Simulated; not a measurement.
# TiZn3: do energies and stresses tell the same story?

Computed with DFT PBEsol, scalar-relativistic, plane waves, PAW.

Cutoff 420 eV; k points 10×10×10 on the computed 4-atom cell (Γ-centred); Gaussian smearing, width 0.10 eV; no spin polarisation.

Relaxed cell: Pm-3m, a = 3.855 Å, b = 3.855 Å, c = 3.855 Å, α = 90.00°, β = 90.00°, γ = 90.00°, 4 atoms in the primitive cell. Whether it is the stable form of this composition wasn't checked.

Energies at zero smearing and pressures from the stress tensor, at volumes with shape and atoms relaxed:
| V (Å³/atom) | E − E(first) (meV/atom) | P (GPa) |
| --- | --- | --- |
| 13.465 | 0.00 | 8.16 |
| 13.895 | -15.72 | 3.72 |
| 14.324 | -20.50 | -0.02 |
| 14.754 | -16.03 | -3.18 |
| 15.184 | -3.78 | -5.85 |

Check P = −dE/dV between neighbouring volumes, and get the bulk modulus from the pressures alone.

With 1 eV/Å³ = 160.2 GPa:
```json
{"middle V (Å³/atom)": "13.680", "−ΔE/ΔV (GPa)": "5.859", "mean P (GPa)": "5.940"}
{"middle V (Å³/atom)": "14.109", "−ΔE/ΔV (GPa)": "1.783", "mean P (GPa)": "1.851"}
{"middle V (Å³/atom)": "14.539", "−ΔE/ΔV (GPa)": "-1.664", "mean P (GPa)": "-1.601"}
{"middle V (Å³/atom)": "14.969", "−ΔE/ΔV (GPa)": "-4.567", "mean P (GPa)": "-4.515"}
```

The two differ by 0.08 GPa at most. The mean of two end pressures misses the average over a step by about ΔV² P″/12, up to 0.06 GPa here; with that taken off 0.02 GPa remains. Around V = 14.324 Å³/atom, the two neighbours give B = −V ΔP/ΔV = 14.324 × 6.90 / 0.859 = 115.1 GPa, against B0 = 114.6 GPa from the Birch–Murnaghan fit of the energies.

Spin polarisation was left out, and a magnetic state may lie lower.

Wall times with 4 atoms in the input, where recorded: PBEsol single point (5 runs), 7.4 to 36 s each; PBEsol cell relaxation, 32 s. They ran on one thread of Arm Neoverse V1. Launch command: `dft run input.yaml --threads 1 --pin off --max-ram 2560MiB --backend cpu --events-out ev --progress --plain --runs-dir out`. Each time covers all that its run computed. The hosts were shared with other jobs. The program was a development build.
